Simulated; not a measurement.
The system is YbAl3.

```
Yb Al
1.0
     4.29210    0.00000    0.00000
     0.00000    4.29210    0.00000
     0.00000    0.00000    4.29210
Yb Al
1 3
Direct
  0.00000 0.00000 0.00000
  0.50000 0.00000 0.50000
  0.50000 0.50000 0.00000
  0.00000 0.50000 0.50000
```

The cell comes from a database or a generator and needn't be the stable form of this composition.

```yaml
Program: an electronic-structure code
Task: relaxation of cell and atoms
Functional: PBE
Potentials_or_basis: built-in PAW
Cutoff: "420 eV (not typed: the program's choice for these potentials)"
k_mesh: 6 × 6 × 6
Occupations: fermi-dirac, width 0.05 eV
Spin: collinear spin, ferromagnetic start
Starting_moments: "[1.0, 0.0, 0.0, 0.0] μB"
```

At the start: volume 19.77 Å³/atom.

How do energy, volume and symmetry change on relaxing?

It ends after 5 steps and the volume is 18.92 Å³/atom (-4.3 %); space group Pm-3m (No. 221, to 0.05 Å); moment 0.00 μB per cell.

The path:
| step | energy change (eV) | largest force (eV/Å) | volume (Å³) |
| --- | --- | --- | --- |
| 1 | 0.0000 | 0.0000 | 79.07 |
| 2 | -0.0248 | 0.0000 | 74.09 |
| 3 | -0.0316 | 0.0000 | 75.78 |
| 4 | -0.0317 | 0.0000 | 75.67 |
| 5 | -0.0310 | 0.0000 | 75.67 |

Final structure:
```yaml
crystal:
  lattice:
    - [4.22962, 0.00000, 0.00000]
    - [0.00000, 4.22962, 0.00000]
    - [0.00000, 0.00000, 4.22962]
  atoms:
    - { symbol: Yb, position: [0.00000, 0.00000, 0.00000] }
    - { symbol: Al, position: [0.50000, 0.00000, 0.50000] }
    - { symbol: Al, position: [0.50000, 0.50000, 0.00000] }
    - { symbol: Al, position: [0.00000, 0.50000, 0.50000] }
```

Caveat: the plane-wave basis is chosen anew once the cell has moved, so the energies of steps on either side of that aren't comparable; without U or exact exchange the f levels are misplaced, which can shift volumes; the starting moments weren't kept.

A run of the PBE cell relaxation behind this (4 atoms in its input) took 23 s on 2 threads of Intel Xeon Platinum 8259CL (Skylake/Cascade Lake), with a peak memory of 0.46 GiB. Command: `dft run input.yaml --threads 2 --pin off --max-ram 5632MiB --backend cpu --events-out ev --progress --plain --runs-dir out`. The host was shared, so the time is rough. The program was a development build.
